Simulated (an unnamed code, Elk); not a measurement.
unnamed-code LAPW against Elk on SnIr

```xyz
4
Lattice="3.9800 0.0000 0.0000 -1.9900 3.4468 0.0000 0.0000 0.0000 5.6300" Properties=species:S:1:pos:R:3 pbc="T T T"
Sn    0.0000    2.2979    1.4075
Sn    1.9900    1.1489    4.2225
Ir    0.0000    0.0000    0.0000
Ir    0.0000    0.0000    2.8150
```

Atoms are numbered in the order listed.

Conventional cell: a = 3.980 Å, b = 3.980 Å, c = 5.630 Å, α = 90.00°, β = 90.00°, γ = 120.00°. Sn (atom 1) is surrounded by 6 Ir at 2.69 Å. Ir (atom 3) has 6 Sn at 2.69 Å and 2 Ir at 2.81 Å as nearest neighbours.

The cell comes from COD entry 1538816, which wasn't checked; take it as a given geometry. It differs from other determinations.

No spin–orbit coupling, which matters for the heavy atoms here.

Methods: DFT, PBE, all-electron LAPW, scalar-relativistic (unnamed code); DFT, PBE, all-electron APW+lo, Dirac cores, scalar-relativistic bands (Elk 11.2.3 with local patches).

For LAPW: a Γ-centred 11×11×7 k mesh, Fermi–Dirac smearing of 0.05 eV, basis error target 1 meV/atom, no spin polarisation. Elk uses a Γ-centred 10×10×6 k mesh, Fermi–Dirac smearing of 0.0816 eV, R·Kmax = 8 on the mean sphere radius, lmax = 10.

Levels are in eV from the Fermi level of each run, named by the unnamed code's filling and matched by band index.

**Question.** Give the gap or its absence and band levels at some symmetry points as each program finds them.

**Answer.** Gap: none: bands cross the Fermi level, a metal.
| quantity | unnamed code | Elk | difference |
| --- | --- | --- | --- |
| third level below zero at M (0.500, 0.000, 0.000) | -0.739 | -0.743 | -0.004 |
| highest filled level at M (0.500, 0.000, 0.000) | -0.440 | -0.441 | -0.001 |
| lowest empty level at M (0.500, 0.000, 0.000) | 2.942 | 2.940 | -0.002 |
| third empty level at M (0.500, 0.000, 0.000) | 6.480 | 6.482 | +0.002 |
| third level below zero at K (0.333, 0.333, 0.000) | -0.626 | -0.632 | -0.006 |
| highest filled level at K (0.333, 0.333, 0.000) | -0.523 | -0.534 | -0.011 |
| lowest empty level at K (0.333, 0.333, 0.000) | 1.696 | 1.696 | 0.000 |
| third empty level at K (0.333, 0.333, 0.000) | 3.722 | 3.724 | +0.002 |
| third level below zero at H (0.333, 0.333, 0.500) | -1.845 | -1.852 | -0.007 |
| lowest empty level at H (0.333, 0.333, 0.500) | 0.223 | 0.224 | +0.001 |
| third empty level at H (0.333, 0.333, 0.500) | 0.352 | 0.353 | +0.001 |

**Question.** How closely do the listed levels (all under 8 eV) agree, and where least?

**Answer.** On average within 3 meV; the largest difference is 11 meV, for the highest filled level at K (0.333, 0.333, 0.000). Mesh, smearing or basis can differ between the runs, so the differences give a measure of numerical error and don't rank the programs.

Wall-clock times with 4 atoms in the input: unnamed code, 2.8 min, on one thread (processor not recorded). The unnamed code was a development build.
